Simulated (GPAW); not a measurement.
The system is KBr.

```xyz
2
Lattice="0.0000 3.3000 3.3000 3.3000 0.0000 3.3000 3.3000 3.3000 0.0000" Properties=species:S:1:pos:R:3 pbc="T T T"
Br    3.3000    3.3000    3.3000
K     0.0000    0.0000    0.0000
```

```yaml
Program: GPAW 26.7.0
Task: relaxation of cell and atoms
Functional: LDA
Potentials_or_basis: the program's PAW data sets (release 1.2.1) made for this functional
Cutoff: 600 eV
Basis: pw
k_mesh: 7 × 7 × 7
Occupations: fermi-dirac, width 0.05 eV
Spin: no spin polarisation
```

At the start: pressure -1.7 GPa; volume 35.94 Å³/atom.

Question: How do energy, volume and symmetry change on relaxing?

Answer: Over 4 steps the energy falls by 20.6 meV/atom and the volume is 32.40 Å³/atom (-9.8 %); space group Fm-3m (No. 225, to 0.05 Å).

Step by step:
| step | energy change (eV) | largest force (eV/Å) | pressure (GPa) | volume (Å³) |
| --- | --- | --- | --- | --- |
| 1 | 0.0000 | 0.0000 | -1.66 | 71.87 |
| 2 | -0.0057 | 0.0000 | -1.57 | 71.30 |
| 3 | -0.0396 | 0.0000 | 0.39 | 63.43 |
| 4 | -0.0411 | 0.0000 | -0.06 | 64.80 |

Final structure:
```xyz
2
Lattice="0.0000 3.1880 3.1880 3.1880 0.0000 3.1880 3.1880 3.1880 0.0000" Properties=species:S:1:pos:R:3 pbc="T T T"
Br    3.1880    3.1880    3.1880
K     0.0000    0.0000    0.0000
```

Caveat: the real-space grid changes only in steps as the cell moves.

Run time: the LDA cell relaxation behind this (2 atoms in its input) took 43 s of wall time on one thread of Arm Neoverse V2. The host was shared with other jobs.
